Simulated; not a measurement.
**Calculated quadrupolar parameters for Ti5Si3**

The cell is a Materials Project structure (computed, not necessarily an observed phase).

Space group P6_3/mcm (No. 193); a = 7.4471, c = 5.1150 Å, γ = 120.00°.

```csv
site,Wyckoff,site symmetry,x,y,z
Ti1,4d,3.2,0.3333,0.6667,0.0000
Ti5,6g,m2m,0.2503,0.0000,0.2500
Si,6g,m2m,0.6078,0.0000,0.2500
```

One atom of each set is listed.

Method: Kohn–Sham DFT, PBE, plane waves and PAW (field gradients read without the response of the frozen cores, which leaves them typically 4 to 6 % off), scalar-relativistic, 420 eV cutoff, Γ-centred 5×5×7 k-points, Fermi–Dirac smearing 0.05 eV.

V_zz is the principal component of the electric field gradient with the largest magnitude, η = (V_xx − V_yy)/V_zz and C_Q = eQV_zz/h. ν_Q = 3|C_Q|/[2I(2I − 1)].

⁴⁷Ti: I = 5/2, Q = 302.0 mb. Nuclear quadrupole moments: year-2017 set (Pyykkö).

| site | atoms | first shell | C_Q (MHz) | η | ν_Q (MHz) |
| --- | --- | --- | --- | --- | --- |
| Ti1 | 4 | 8 Ti at 2.56–3.12 Å, 6 Si at 2.63 Å | -8.04 | 0.00 | 1.21 |
| Ti5 | 6 | 5 Si at 2.56–2.77 Å, 10 Ti at 3.12–3.23 Å | -25.6 | 0.32 | 3.83 |

An axis of threefold or higher order runs through Ti1, so V_zz lies along it and η is zero.

Si has no stable isotope with a ground-state quadrupole moment in the table, so these sites are left out.

The run finds no gap above 0.1 eV (a metal, or nearly one), so the gradients can move by 10 % or more with the k-mesh.

The run took 47 s of wall time (47 s of CPU time) and 0.74 GiB at its peak, on 1 thread of Intel Xeon Platinum 8259CL CPU @ 2.50GHz (Skylake/Cascade Lake) (x86_64; 16 cores open to the job, memory cap 3.0 GiB, no GPU), a shared host with a load of 0.7 a core.
